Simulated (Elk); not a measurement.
The system is CdS (Hawleyite).

```
CELL_PARAMETERS angstrom
0.00000 2.91650 2.91650
2.91650 0.00000 2.91650
2.91650 2.91650 0.00000
ATOMIC_POSITIONS crystal
Cd 0.00000 0.00000 0.00000
S 0.75000 0.75000 0.75000
```

Base run:

| Item | Value |
| --- | --- |
| Program | Elk 11.2.3 (patched build) |
| Functional | PBEsol |
| Potentials or basis | APW+lo |
| rgkmax | 8 |
| k mesh | 8 × 8 × 8 |
| Occupations | fermi-dirac, width 0.05 eV |
| Spin | no spin polarisation |

Its results: band gap on the k mesh 1.00 eV, direct.

Q: The run is repeated on the same cell with these changes: functional from PBEsol to LDA. What comes out?

A: Band gap on the k mesh 0.86 eV, direct.

Not every run made on this cell is shown here.

Wall times with 2 atoms in the input: LDA band structure, 17 s; PBEsol band structure, 21 s. They ran on 4 threads of Arm Neoverse V1. Each time covers all that its run computed. The hosts were shared with other jobs, which can slow a run.
